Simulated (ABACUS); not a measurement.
Something may be wrong with this ABACUS 3.10.1 calculation of Sn2Pt.

INPUT

```
INPUT_PARAMETERS
suffix              Sn2Pt
calculation         scf
basis_type          pw
pseudo_dir          ./
symmetry            1
dft_functional      pz
ecutwfc             84
pseudo_rcut         7
nspin               1
nbands              28
ks_solver           dav
smearing_method     fd
smearing_sigma      0.00367493
scf_thr             1e-08
scf_nmax            75
mixing_type         broyden
mixing_beta         0.7
cal_force           1
cal_stress          1
out_mul             1
```

Contents of STRU:

```
ATOMIC_SPECIES
Pt 195.0840 Pt_ONCV_PBE-1.2.upf
Sn 118.7100 Sn_ONCV_PBE-1.2.upf

LATTICE_CONSTANT
1.8897261246

LATTICE_VECTORS
0.0000000000 3.2125000000 3.2125000000
3.2125000000 0.0000000000 3.2125000000
3.2125000000 3.2125000000 0.0000000000

ATOMIC_POSITIONS
Direct

Pt
0.0
1
0.0000000000 0.0000000000 0.0000000000 1 1 1

Sn
0.0
2
0.7500000000 0.7500000000 0.7500000000 1 1 1
0.2500000000 0.2500000000 0.2500000000 1 1 1
```

File KPT:

```
K_POINTS
0
Gamma
5 5 5 0 0 0
```

Potentials or basis: SG15 ONCV 1.2 PBE, plane waves.

Launch:

```console
$ OMP_NUM_THREADS=4 abacus > log
```

running log:

```text
ABACUS v3.10.1

               Atomic-orbital Based Ab-initio Computation at UStc

 !!!!!!!!!!!!!!!!!!!!!!!!!!!!!!!!!!!!!!!!!!!!!!!!!!!!!!!!!
                         NOTICE
 !!!!!!!!!!!!!!!!!!!!!!!!!!!!!!!!!!!!!!!!!!!!!!!!!!!!!!!!!

 out_mul is only for lcao
 CHECK IN FILE : OUT.Sn2Pt/warning.log

 !!!!!!!!!!!!!!!!!!!!!!!!!!!!!!!!!!!!!!!!!!!!!!!!!!!!!!!!!
                         NOTICE
 !!!!!!!!!!!!!!!!!!!!!!!!!!!!!!!!!!!!!!!!!!!!!!!!!!!!!!!!!
```

Diagnose the run.

The input was rejected before any iteration. The input holds a flaw that was put in on purpose: Mulliken charges with plane waves (out_mul = 1).

Timing: the LDA single point behind this (3 atoms in its input) lasted 0.14 s of wall time on 4 threads of Intel Xeon Platinum 8375C (Ice Lake). The host was shared, so the time is rough.
